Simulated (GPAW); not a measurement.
The system is PtSe2 (Sudovikovite).

```
CELL_PARAMETERS angstrom
3.72400 0.00000 0.00000
-1.86200 3.22508 0.00000
0.00000 0.00000 5.06200
ATOMIC_POSITIONS crystal
Pt 0.00000 0.00000 0.00000
Se 0.66667 0.33333 0.75000
Se 0.33333 0.66667 0.25000
```

- Program: GPAW 26.7.0
- Task: relaxation of cell and atoms
- Functional: mBEEF
- Potentials or basis: GPAW PAW data sets (gpaw-data 1.2.1)
- Cutoff: 600 eV
- Basis: pw
- k mesh: 6 × 6 × 4
- Occupations: fermi-dirac, width 0.05 eV
- Spin: no spin polarisation

At the start: pressure 1.8 GPa; volume 20.27 Å³/atom.

Task: Where does the relaxation end?

Result: Over 12 steps the energy falls by 62.7 meV/atom and the volume is 25.40 Å³/atom (+25.4 %); space group P-3m1 (No. 164, to 0.05 Å).

Step by step:
| step | energy change (eV) | largest force (eV/Å) | pressure (GPa) | volume (Å³) |
| --- | --- | --- | --- | --- |
| 1 | 0.0000 | 0.2493 | 1.80 | 60.80 |
| 2 | -0.0043 | 0.2435 | 1.61 | 60.99 |
| 3 | -0.0511 | 0.0894 | -0.89 | 64.79 |
| 4 | -0.0587 | 0.0156 | -1.04 | 65.73 |
| 5 | -0.0764 | 0.2067 | -0.72 | 67.84 |
| 6 | -0.0937 | 0.3676 | 0.04 | 69.17 |
| 7 | -0.1295 | 0.5746 | 1.76 | 71.24 |
| 8 | -0.1614 | 0.4774 | 2.40 | 72.27 |
| 9 | -0.1806 | 0.1373 | 1.54 | 73.23 |
| 10 | -0.1852 | 0.0350 | 0.78 | 74.24 |
| 11 | -0.1879 | 0.0161 | 0.01 | 75.80 |
| 12 | -0.1881 | 0.0064 | -0.03 | 76.21 |

Final structure:
```
Pt Se
1.0
     3.69573    0.00000    0.00000
    -1.84786    3.20059    0.00000
     0.00000    0.00000    6.44299
Pt Se
1 2
Direct
  0.00000 0.00000 0.00000
  0.66667 0.33333 0.80102
  0.33333 0.66667 0.19898
```

Caveat: the real-space grid changes only in steps as the cell moves; the volume moved by over 15 % at a fixed basis, so the end points are rough; the PAW data sets were made with another functional, which shifts forces and pressure a little; the volume moved by +25 % from the deposited cell, more than functionals usually miss.

Cost: the mBEEF cell relaxation behind this (3 atoms in its input) took 14 min (wall time) on one thread of AMD EPYC 9R14 (Zen 4). The host was shared with other jobs, which can slow a run.
